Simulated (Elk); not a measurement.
# Where the states of PrMg lie

Space group Pm-3m (No. 221). a = 3.918 Å, b = 3.918 Å, c = 3.918 Å, α = 90.00°, β = 90.00°, γ = 90.00°
| atom | site | symmetry | x | y | z |
| --- | --- | --- | --- | --- | --- |
| Pr | 1b | m-3m | 0.5000 | 0.5000 | 0.5000 |
| Mg | 1a | m-3m | 0.0000 | 0.0000 | 0.0000 |

The runs use the primitive cell with vectors (3.918, 0.000, 0.000), (0.000, 3.918, 0.000), (0.000, 0.000, 3.918) Å, to which the k mesh refers.

The cell is the one relaxed in the Materials Project (mp-1548), not relaxed further here; entries there can be hypothetical.

Where the f shell is localised, expect the real compound to differ from this run without U.

Runs of this kind can end on a higher state of the open shell or of the magnetic order, so this needn't be the ground state of the method.

No spin–orbit coupling, which matters for the heavy atoms here.

All numbers below come from Elk 11.2.3 with local patches, DFT, PBE, all-electron APW+lo, Dirac cores, scalar-relativistic bands.

Settings: a Γ-centred 7×7×7 k mesh, Fermi–Dirac smearing of 0.0816 eV, R·Kmax = 8 on the mean sphere radius, lmax = 10, spin-polarised from start moments Pr1 up, ending with a cell moment of 2.81 μB; Elk's stock basis has no local orbital for empty d or f shells, so empty levels can lie too high; no run of a second program bears this one out, and levels, gaps and moments can depend on Elk's basis and start.

States per eV and cell, averaged over 0.4 eV, from -5.1 to 3.9 eV, with energies (bin centres) from the Fermi level; empty bins are left out. The partial columns, the largest 5 alone, are parts inside the muffin-tin spheres by angular momentum, or the part between the spheres (interstitial), summed over atoms of an element and both spins.

```
E (eV)  spin-up  spin-down  Pr f  interstitial  Pr d  Mg p  Mg s
  -5.0     0.01       0.00  0.00          0.01  0.00  0.00  0.00
  -4.7     0.07       0.02  0.00          0.07  0.00  0.00  0.01
  -4.3     0.12       0.08  0.00          0.15  0.00  0.00  0.03
  -3.9     0.18       0.13  0.00          0.23  0.00  0.00  0.04
  -3.5     0.25       0.19  0.00          0.32  0.01  0.01  0.06
  -3.1     0.44       0.27  0.00          0.51  0.03  0.01  0.10
  -2.7     0.88       0.58  0.01          1.00  0.12  0.02  0.22
  -2.3     0.51       0.88  0.01          0.94  0.16  0.02  0.21
  -2.0     0.17       0.35  0.00          0.34  0.07  0.01  0.07
  -1.6     0.33       0.13  0.01          0.32  0.06  0.02  0.03
  -1.2     0.93       0.30  0.04          0.82  0.19  0.07  0.03
  -0.8     1.33       0.83  0.13          1.38  0.39  0.12  0.02
  -0.4     2.89       1.22  1.84          1.52  0.50  0.13  0.02
   0.0     7.57       0.93  6.28          1.51  0.52  0.10  0.01
   0.4     4.72       1.18  4.12          1.16  0.47  0.07  0.00
   0.7     5.00       0.73  4.38          0.85  0.40  0.05  0.00
   1.1     1.53       2.16  2.01          0.97  0.58  0.05  0.01
   1.5     1.35       8.25  7.10          1.46  0.84  0.08  0.02
   1.9     1.50       7.46  6.36          1.45  0.94  0.11  0.02
   2.3     1.30       2.83  1.87          1.14  0.95  0.07  0.02
   2.7     1.22       1.74  0.55          1.17  1.08  0.06  0.01
   3.1     0.78       1.39  0.20          0.93  0.91  0.03  0.01
   3.4     0.55       1.05  0.10          0.69  0.70  0.02  0.01
   3.8     0.28       0.65  0.05          0.40  0.40  0.01  0.02
```

Task: Which of the resolved shells contributes most within 0.3 eV of the Fermi level?

Result: Pr f, with 73 % of all states there; Pr d follows with 6 %.

Task: Where is the centre of the filled Pr f states between -15 eV and the top of the filled states?

Result: -0.24 eV from the Fermi level.

Cost: the Elk run behind this (2 atoms in its input) took 2.6 min on one thread (processor not recorded).
